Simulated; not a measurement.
# Zr2Cu: stress in a strained cell

Aim: deform Zr2Cu (zz strain of -2 %) and compute stress, forces and field gradients with LAPW, PAW and all-electron datasets made for the crystal.

Program: an electronic-structure code. Level of theory: DFT LDA, scalar-relativistic. These are calculated values, not measurements.

**1. Starting point**

It takes space group I4/mmm (No. 139, tetragonal). The conventional cell has a = 3.220 Å, b = 3.220 Å, c = 11.183 Å, α = 90.00°, β = 90.00°, γ = 90.00°. Around Zr (site symmetry 4mm) lie 4 Cu at 2.90 Å and 8 Zr at 3.04 to 3.22 Å. Cu (site symmetry 4/mmm) is surrounded by 8 Zr at 2.90 Å and 4 Cu at 3.22 Å.

Coordinates:

```
Zr Cu
1.0
    -1.61020    1.61020    5.59160
     1.61020   -1.61020    5.59160
     1.61020    1.61020   -5.59160
Zr Cu
2 1
Direct
  0.34000 0.34000 0.00000
  0.66000 0.66000 0.00000
  0.00000 0.00000 0.00000
```

Atoms are numbered in the order of the input: Zr1, Zr2, Cu3.

**2. After the deformation**

Space group I4/mmm before, I4/mmm after.

**3. LAPW, all electrons**

File input.yaml:

```yaml
crystal:
  lattice:
    - [-1.6102, 1.6102, 5.479768]
    - [1.6102, -1.6102, 5.479768]
    - [1.6102, 1.6102, -5.479768]
  atoms:
    - { symbol: Zr, position: [0.34, 0.34, 0.0] }
    - { symbol: Zr, position: [0.66, 0.66, 0.0] }
    - { symbol: Cu, position: [0.0, 0.0, 0.0] }
kpoints:
  mp_grid: { grid: [14, 14, 14] }
  band_path:
    path:
      - [0.0, 0.0, 0.0]
      - [0.0, 0.0, 0.5]
      - [0.25, 0.25, 0.25]
      - [0.0, 0.5, 0.0]
      - [0.0, 0.0, 0.0]
      - [0.5, 0.5, -0.5]
      - [0.2715861559, 0.7284138441, -0.2715861559]
      - [-0.2715861559, 0.2715861559, 0.2715861559]
      - [0.0, 0.0, 0.0]
    npoints: 5
scf:
  occupations: { method: fermi_dirac, width: 0.05 }
hamiltonian:
  xc: lda
  pseudopotentials: { kind: all_electron, lapw: { basis_error: 0.001 } }
output:
  forces: true
  stress: true
  eigenvalues: true
```

Launch:

```console
dft run input.yaml --threads 1 --pin off --max-ram 4096MiB --backend cpu --events-out ev --progress --plain --runs-dir out
```

The log of the run:

```text
LAPW: plane waves up to 7.529 Å⁻¹, error target 1.0e-3 eV per atom; small_component_spin mean_spin; Cu in spheres of 1.458 Å, 19 of its electrons in bands, Dirac shells []; Zr in spheres of 1.416 Å, 28 of its electrons in bands, Dirac shells []
Engine: dft
Pseudopotentials: kind: all_electron
Pseudopotential: Zr, LAPW, valence charge 28, Koelling and Harmon's equation, gaussian nucleus
Pseudopotential: Cu, LAPW, valence charge 19, Koelling and Harmon's equation, gaussian nucleus
Functional definition: SPW92
  exchange = slater_x
  correlation = pw_c
Crystal: 3 atoms, lattice volume = 56.831 Å³
Basis set: ecut = 215.97901564868062 eV, 393 PW (Γ), FFT grids on a1+a3, a2+a3, a3, exchange–correlation at level 2
Bands: 45, of which v1, the nominal top of the filled ones, is band 38 counted from 1 (37 counted from 0)
Symmetry: 16 space group operations
Space group: I4/mmm (ITA 139), of the structure as read, at distance tolerance 3.8e-5 Å
k-points: 244 of 2744
Non-local potential: Zr, projectors of the file, none
Non-local potential: Cu, projectors of the file, none
Initial density: superposition of atomic densities (chi_scale 0.1, normalization cell, long waves kept (reshape's long-wave potential 0.02 eV rms))
Initial wavefunctions: plane waves of lowest kinetic energy (no species holds an atomic orbital)
Functional: x = slater, c = lda
iter 1 solved again at ethr=4.23e-2 eV; its pass at ethr=1.00e-1 eV (dr2=3.17e1 eV) is discarded
SCF iter   1: F=—  HF=-240611.841864 eV  |F-HF|=—  |Δ(HF+E_count)|=         —  Δρ=1.19e-1  dr2=3.17e1  ethr=4.23e-2  ⟨swp⟩=2.0  Hψ=65165  notcnv=0
preconditioner: auto → Kerker (q_TF=auto, 2.857 Å⁻¹)  [metal: Δε(μ)=0.004 eV  Ē_g=4.310 eV  σ=0.050 eV  W_gap=0.02  n_scr=24 (ndim 8)  ℏωp=21.5 eV  f_vac=0.000  D(μ)=7.91/eV (n_scr^D=120)]
SCF iter   2: F=—  HF=-240666.600146 eV  |F-HF|=—  |Δ(HF+E_count)|=    5.48e1  Δρ=1.02e-1  dr2=1.88e1  ethr=4.23e-2  ⟨swp⟩=2.2  Hψ=31106  notcnv=0
SCF iter   3: F=—  HF=-240624.057309 eV  |F-HF|=—  |Δ(HF+E_count)|=    4.25e1  Δρ=6.08e-2  dr2=5.26e0  ethr=2.51e-2  ⟨swp⟩=2.0  Hψ=30744  notcnv=0
SCF iter   4: F=—  HF=-240607.527392 eV  |F-HF|=—  |Δ(HF+E_count)|=    1.65e1  Δρ=1.60e-2  dr2=6.61e-1  ethr=7.01e-3  ⟨swp⟩=3.0  Hψ=31948  notcnv=0
SCF iter   5: F=—  HF=-240607.451115 eV  |F-HF|=—  |Δ(HF+E_count)|=         —  Δρ=1.82e-2  dr2=3.62e-1  ethr=8.82e-4  ⟨swp⟩=2.9  Hψ=35248  notcnv=0
the basis was enlarged: its passes take 355.6 KiB over the memory plan, 1 of 1 planned eigensolver slots
SCF iter   6: F=—  HF=-240607.083061 eV  |F-HF|=—  |Δ(HF+E_count)|=   3.68e-1  Δρ=1.04e-2  dr2=1.21e-1  ethr=4.83e-4  ⟨swp⟩=2.0  Hψ=33715  notcnv=0
iter 7 solved again at ethr=6.98e-6 eV; its pass at ethr=1.61e-4 eV (dr2=5.24e-3 eV) is discarded
SCF iter   7: F=—  HF=-240606.964422 eV  |F-HF|=—  |Δ(HF+E_count)|=   1.19e-1  Δρ=1.78e-3  dr2=5.22e-3  ethr=6.98e-6  ⟨swp⟩=2.0  Hψ=56850  notcnv=0
SCF iter   8: F=—  HF=-240606.963552 eV  |F-HF|=—  |Δ(HF+E_count)|=   8.70e-4  Δρ=7.88e-4  dr2=7.01e-4  ethr=6.96e-6  ⟨swp⟩=2.0  Hψ=33227  notcnv=0
SCF iter   9: F=—  HF=-240606.964518 eV  |F-HF|=—  |Δ(HF+E_count)|=   9.66e-4  Δρ=9.89e-4  dr2=1.50e-3  ethr=9.35e-7  ⟨swp⟩=2.0  Hψ=33226  notcnv=0  recentre
SCF iter  10: F=—  HF=-240606.963858 eV  |F-HF|=—  |Δ(HF+E_count)|=   6.60e-4  Δρ=6.57e-4  dr2=7.10e-4  ethr=9.35e-7  ⟨swp⟩=2.0  Hψ=33224  notcnv=0
SCF iter  11: F=—  HF=-240606.963275 eV  |F-HF|=—  |Δ(HF+E_count)|=   5.83e-4  Δρ=1.69e-4  dr2=5.53e-5  ethr=9.35e-7  ⟨swp⟩=2.0  Hψ=32344  notcnv=0
SCF iter  12: F=—  HF=-240606.963236 eV  |F-HF|=—  |Δ(HF+E_count)|=   3.88e-5  Δρ=3.27e-5  dr2=2.18e-6  ethr=7.38e-8  ⟨swp⟩=2.0  Hψ=33225  notcnv=0
SCF iter  13: F=—  HF=-240606.963236 eV  |F-HF|=—  |Δ(HF+E_count)|=   4.38e-7  Δρ=1.27e-5  dr2=3.75e-7  ethr=2.90e-9  ⟨swp⟩=2.0  Hψ=33227  notcnv=0
SCF iter  14: F=-240606.963236 eV  HF=-240606.963236 eV  |F-HF|=4.77e-9  |Δ(HF+E_count)|=   1.40e-7  Δρ=2.32e-6  dr2=6.66e-9  ethr=5.00e-10  ⟨swp⟩=2.0  Hψ=33226  notcnv=0
SCF 1 converged in 14 iterations: F = -240606.963236 eV  dr2 = 6.66e-9
NSCF: frozen V_eff on 41 k-points
SCF converged after 14 iterations
Free energy (F): -240606.963236 eV
Harris-Foulkes:  -240606.963236 eV  (|F-HF|=4.77e-9)
Internal energy: -240606.947933 eV  (E = F + TS)
E sigma→0 (E₀):  -240606.955584 eV
Entropy (-TS):   -0.015303 eV (-5.101 meV/atom)
Fermi energy:    16.186867 eV
--- Per-component energies (eV) ---
  E_band       = -7104.967274
  E_kinetic    = 247733.700803
  E_xc         = -7775.992910
  E_electrostatic = -480564.655826  (all electrons and nuclei)
  E_smearing   = -0.015303  (= −TS)
  E_closure    = 0.000000  (closes the sum)
  E_atoms      = -240585.743218  (free atoms, spherical and without spin; not in F)
  Σ components = -240606.963236   (vs F -240606.963236, Δ=0.00e0)
  Basis errors (estimates in eV, not in F): energy 2.4e-4 per atom: plane waves 2.1e-4 (1.1e-4 summed), levels above the bands 3.7e-42, relativity 5.0e-9, radial functions 3.2e-5, core shells 5.0e-7; eigenvalues (radial functions only) 8.7e-7; not estimated: angular momenta, meshes, grids; target (lapw.basis_error) 1.0e-3; muffin-tin radii Cu 1.458 Å, Zr 1.416 Å
--- Forces (eV/Å), atoms counted from 1 ---
  atom   1  Zr     0.00000000    -0.00000000     1.12968818
  atom   2  Zr     0.00000000    -0.00000000    -1.12968818
  atom   3  Cu    -0.00000000     0.00000000    -0.00000000
  max |Σ_I F_I| component: 2.60e-17 eV/Å
--- Stress (GPa, compression-positive) ---
       -4.356766      -0.000000       0.000000
       -0.000000      -4.356766      -0.000000
        0.000000      -0.000000      -3.183301
  P = ⅓ Tr σ = -3.9656 GPa (-39.656 kbar)
--- Band table (eV; the first three rows and the last of 244) ---
  k-point 0: bands = ["-294.7936", "-294.7936", "-294.7936", "-294.7936", "-294.7804", "-294.7804", "-152.6106", "-152.6106", "-152.6044", "-152.6044", "-152.5971", "-152.5971", "-152.5960", "-152.5960", "-152.5959", "-152.5959", "-95.9974", "-53.8308", "-53.8308", "-53.7628", "-32.5071", "-32.3057", "-10.9134", "-10.4391", "-10.4391", "-10.1592", "-10.0920", "-10.0920", "9.3656", "12.3955", "12.4819", "12.9585", "13.0482", "13.0482", "13.1637", "14.1040", "15.8459", "16.7255", "17.8609", "17.8609", "18.9651", "18.9651", "19.0042", "19.3225", "19.9166"]
  k-point 1: bands = ["-294.7936", "-294.7936", "-294.7936", "-294.7936", "-294.7804", "-294.7804", "-152.6106", "-152.6106", "-152.6044", "-152.6044", "-152.5971", "-152.5971", "-152.5960", "-152.5960", "-152.5959", "-152.5959", "-95.9974", "-53.8309", "-53.8309", "-53.7627", "-32.4978", "-32.3059", "-10.9057", "-10.4775", "-10.4672", "-10.1319", "-10.1275", "-10.1097", "9.5593", "12.4264", "12.5343", "12.9173", "13.0129", "13.1345", "13.2669", "14.2556", "15.7329", "16.7176", "17.6175", "17.7798", "18.0264", "18.9878", "18.9892", "20.1784", "20.3572"]
  k-point 2: bands = ["-294.7936", "-294.7936", "-294.7936", "-294.7936", "-294.7804", "-294.7804", "-152.6106", "-152.6106", "-152.6044", "-152.6044", "-152.5971", "-152.5971", "-152.5960", "-152.5960", "-152.5959", "-152.5959", "-95.9974", "-53.8313", "-53.8313", "-53.7627", "-32.4719", "-32.3065", "-10.8877", "-10.5484", "-10.5451", "-10.2202", "-10.1591", "-10.0916", "10.1027", "12.5189", "12.6681", "12.8765", "12.9386", "13.0426", "13.7853", "14.6379", "15.3996", "16.6594", "17.2415", "17.5067", "17.6188", "18.4280", "19.0953", "19.8390", "21.6193"]
  k-point 243: bands = ["-294.7936", "-294.7936", "-294.7936", "-294.7936", "-294.7804", "-294.7804", "-152.6106", "-152.6106", "-152.6044", "-152.6044", "-152.5971", "-152.5971", "-152.5960", "-152.5960", "-152.5959", "-152.5959", "-95.9974", "-53.8308", "-53.8308", "-53.7628", "-32.4987", "-32.3144", "-10.7912", "-10.4474", "-10.4474", "-10.2933", "-10.0829", "-10.0829", "10.4543", "11.6343", "12.1709", "12.2322", "13.0475", "13.0475", "13.1686", "14.4836", "15.1139", "16.5564", "17.0848", "17.0848", "19.2689", "19.8699", "20.7968", "20.7968", "20.9729"]
```

Run time: 3.3 min. Hardware: 1 thread of Arm Neoverse V1, shared host; peak memory 1.2 GiB.

In short: pressure -3.97 GPa; no gap; largest force 1.130 eV/Å.

**4. PAW with frozen cores**

File input.yaml:

```yaml
crystal:
  lattice:
    - [-1.6102, 1.6102, 5.479768]
    - [1.6102, -1.6102, 5.479768]
    - [1.6102, 1.6102, -5.479768]
  atoms:
    - { symbol: Zr, position: [0.34, 0.34, 0.0] }
    - { symbol: Zr, position: [0.66, 0.66, 0.0] }
    - { symbol: Cu, position: [0.0, 0.0, 0.0] }
kpoints:
  mp_grid: { grid: [14, 14, 14] }
scf:
  occupations: { method: fermi_dirac, width: 0.05 }
hamiltonian:
  xc: lda
  pseudopotentials: { kind: paw }
output:
  forces: true
  stress: true
  eigenvalues: true
  efg: { contact_densities: true }
```

Launch:

```console
dft run input.yaml --threads 1 --pin off --max-ram 4096MiB --backend cpu --events-out ev --progress --plain --runs-dir out
```

The log of the run:

```text
basis.fft_grid_basis auto: the FFT boxes are laid along the combinations [[1, 0, 1], [0, 1, 1], [0, 0, 1]] of the cell's own vectors, 3.220, 3.220 and 5.934 Å long. The dense box has 24×24×40 points. Along the cell's own vectors, as sized, it would have 40×40×40, 2.78 times as many. Of the 16 symmetry operations that the crystal satisfies within crystal.symmetry.tolerance (time reversal apart; of a slab, those that keep its plane) the dense box along the cell's own vectors carries 16, and the one as laid loses 12 of those. basis.fft_grid_basis: typed keeps the cell's own vectors: state it where this run's energies or levels are differenced outside the engine with another run's, or held beside a run that keeps those vectors.
Zr: output.efg is read without spin–orbit coupling, which moves field gradients at and beside such atoms by some per cent and up to a factor of two; PAW files take it under magnetization.noncollinear and magnetization.spin_orbit
Engine: dft
Pseudopotentials: kind: paw
Pseudopotential: Zr, paw, valence charge 12, recommended cutoff 420 eV (normal)
Pseudopotential: Cu, paw, valence charge 19, recommended cutoff 420 eV (normal)
Functional definition: SPW92
  exchange = slater_x
  correlation = pw_c
Crystal: 3 atoms, lattice volume = 56.831 Å³
Basis set: ecut = 420 eV, 1103 PW (Γ), FFT grids on a1+a3, a2+a3, a3
Bands: 26, of which v1, the nominal top of the filled ones, is band 22 counted from 1 (21 counted from 0)
Symmetry: 16 space group operations
Space group: I4/mmm (ITA 139), of the structure as read, at distance tolerance 3.8e-5 Å
k-points: 244 of 2744
Non-local potential: Zr, projectors of the file, l = 0: 3, l = 1: 2, l = 2: 2, l = 3: 2
Non-local potential: Cu, projectors of the file, l = 0: 3, l = 1: 2, l = 2: 3, l = 3: 1
PAW form: soft (Blöchl's): semilocal exchange-correlation on the pseudo side does not see the compensation charge
PAW frozen core: Zr, regenerated for the run's functional, and the local potential with it (the file was generated under x = pbe(κ = 0.804, μ = 0.2195149727645171), c = pbe(β = 0.06672455060314922))
PAW frozen core: Cu, regenerated for the run's functional, and the local potential with it (the file was generated under x = pbe(κ = 0.804, μ = 0.2195149727645171), c = pbe(β = 0.06672455060314922))
PAW one-centre angular grid: Zr, 590 points (default); XC on 64 Gauss nodes
PAW one-centre angular grid: Cu, 590 points (default); XC on 64 Gauss nodes
Initial density: superposition of atomic densities (neutral atoms: chi_scale 0, normalization atom), corrected by the library's trained network
Initial wavefunctions: pseudopotential atomic-orbital guess
Functional: x = slater, c = lda
SCF iter   1: F=—  HF=-14710.946667 eV  |F-HF|=—  |Δ(HF+E_count)|=         —  Δρ=1.27e-2  dr2=4.43e-2  ethr=1.77e-3  ⟨swp⟩=4.1  Hψ=21721  notcnv=0
preconditioner: auto → Kerker (q_TF=auto, 2.604 Å⁻¹)  [metal: Δε(μ)=0.010 eV  Ē_g=13.393 eV  σ=0.050 eV  W_gap=0.05  n_scr=20 (ndim 8)  ℏωp=27.4 eV  f_vac=0.000  D(μ)=1.85/eV (n_scr^D=12)]
SCF iter   2: F=—  HF=-14710.940202 eV  |F-HF|=—  |Δ(HF+E_count)|=   6.46e-3  Δρ=3.51e-3  dr2=3.01e-3  ethr=1.03e-4  ⟨swp⟩=2.0  Hψ=11433  notcnv=0
SCF iter   3: F=—  HF=-14710.939809 eV  |F-HF|=—  |Δ(HF+E_count)|=   3.93e-4  Δρ=2.23e-3  dr2=1.21e-3  ethr=7.01e-6  ⟨swp⟩=2.0  Hψ=8436  notcnv=0
SCF iter   4: F=—  HF=-14710.939739 eV  |F-HF|=—  |Δ(HF+E_count)|=   6.91e-5  Δρ=2.87e-4  dr2=4.08e-5  ethr=2.81e-6  ⟨swp⟩=2.2  Hψ=10638  notcnv=0
SCF iter   5: F=—  HF=-14710.939733 eV  |F-HF|=—  |Δ(HF+E_count)|=   6.59e-6  Δρ=6.64e-5  dr2=2.45e-6  ethr=9.49e-8  ⟨swp⟩=2.0  Hψ=7351  notcnv=0
SCF iter   6: F=—  HF=-14710.939733 eV  |F-HF|=—  |Δ(HF+E_count)|=   3.41e-8  Δρ=2.19e-5  dr2=2.61e-7  ethr=5.70e-9  ⟨swp⟩=2.0  Hψ=8190  notcnv=0
SCF iter   7: F=-14710.939733 eV  HF=-14710.939733 eV  |F-HF|=5.99e-8  |Δ(HF+E_count)|=   9.80e-9  Δρ=7.63e-6  dr2=3.93e-8  ethr=2.33e-10  ⟨swp⟩=4.0  Hψ=21808  notcnv=0
SCF 1 converged in 7 iterations: F = -14710.939733 eV  dr2 = 3.93e-8
SCF converged after 7 iterations
Free energy (F): -14710.939733 eV
Harris-Foulkes:  -14710.939733 eV  (|F-HF|=5.99e-8)
Internal energy: -14710.924432 eV  (E = F + TS)
E sigma→0 (E₀):  -14710.932082 eV
Entropy (-TS):   -0.015301 eV (-5.100 meV/atom)
Fermi energy:    14.769754 eV
--- Per-component energies (eV) ---
  E_band       = -576.518310
  E_kinetic    = 968.449237
  E_local      = -6327.177262  (includes V_loc(G=0)·N_el)
  E_nonlocal   = 559.814496
  E_hartree    = 2667.336256
  E_xc         = -410.459201
  E_vxc        = -497.302717  (∫ρ·V_xc dr)
  E_paw        = -7289.290627  (= ΣΔE_a)
  E_vpaw       = -614.991327  (= ΣTr[D̂ρ^β])
  E_aug_tail   = 0.000268  (compensation charges beyond the density's cutoff)
  E_ewald      = -4880.788060
  E_core_change = 1.190462  (= ΣΔE_core)
  E_smearing   = -0.015301  (= −TS)
  E_closure    = 0.000000  (closes the sum)
  Σ components = -14710.939733   (vs F -14710.939733, Δ=0.00e0)
--- Forces (eV/Å), atoms counted from 1 ---
  atom   1  Zr     0.00000000     0.00000000     1.12725898
  atom   2  Zr     0.00000000     0.00000000    -1.12725898
  atom   3  Cu    -0.00000000     0.00000000     0.00000000
  max |Σ_I F_I| component: 2.22e-16 eV/Å
--- Stress (GPa, compression-positive) ---
       -4.372000       0.000000       0.000000
        0.000000      -4.372000       0.000000
        0.000000       0.000000      -3.193467
  P = ⅓ Tr σ = -3.9792 GPa (-39.792 kbar)
--- PAW observables at the nuclei: V_zz in 10²¹ V/m², potentials from the cell's mean, atoms counted from 1 ---
  atom   1  Zr V_zz =    +1.009913   η = 0.0000   by run symmetry: allowed
            electrostatic potential = -5929.259897 V   contact ρ = 488393.242031 e/Å³
  atom   2  Zr V_zz =    +1.009913   η = 0.0000   by run symmetry: allowed
            electrostatic potential = -5929.259897 V   contact ρ = 488393.242031 e/Å³
  atom   3  Cu V_zz =    -3.527321   η = 0.0000   by run symmetry: allowed
            electrostatic potential = -3760.820585 V   contact ρ = 146793.950978 e/Å³
--- Band table (eV; the first three rows and the last of 244) ---
  k-point 0: bands = ["-97.4213", "-55.2508", "-55.2508", "-55.1761", "-33.9315", "-33.7302", "-12.3354", "-11.8619", "-11.8619", "-11.5819", "-11.5151", "-11.5151", "7.9476", "10.9777", "11.0680", "11.5416", "11.6333", "11.6333", "11.7452", "12.6873", "14.4295", "15.3083", "16.4436", "16.4436", "17.5475", "17.5475"]
  k-point 1: bands = ["-97.4213", "-55.2509", "-55.2509", "-55.1761", "-33.9223", "-33.7304", "-12.3277", "-11.9002", "-11.8899", "-11.5547", "-11.5505", "-11.5328", "8.1413", "11.0086", "11.1205", "11.5018", "11.5980", "11.7160", "11.8507", "12.8388", "14.3164", "15.3005", "16.2003", "16.3626", "16.6093", "17.5699"]
  k-point 2: bands = ["-97.4213", "-55.2513", "-55.2513", "-55.1760", "-33.8964", "-33.7310", "-12.3097", "-11.9710", "-11.9678", "-11.6432", "-11.5821", "-11.5145", "8.6847", "11.1010", "11.2544", "11.4613", "11.5236", "11.6241", "12.3686", "13.2210", "13.9829", "15.2422", "15.8246", "16.0898", "16.2019", "17.0105"]
  k-point 243: bands = ["-97.4213", "-55.2508", "-55.2508", "-55.1761", "-33.9231", "-33.7389", "-12.2133", "-11.8702", "-11.8702", "-11.7160", "-11.5060", "-11.5060", "9.0363", "10.2168", "10.7566", "10.8145", "11.6326", "11.6326", "11.7501", "13.0664", "13.6988", "15.1399", "15.6680", "15.6680", "17.8510", "18.4520"]
```

Wall time 21 s (1 thread of Arm Neoverse V1, shared host); peak memory 0.56 GiB.

In short: pressure -3.98 GPa; no gap; largest force 1.127 eV/Å; Vzz Zr1 1.01 (η = 0.00), Cu3 -3.53 (η = 0.00) (10²¹ V/m²).

(Part 1 of 2 ends here.)
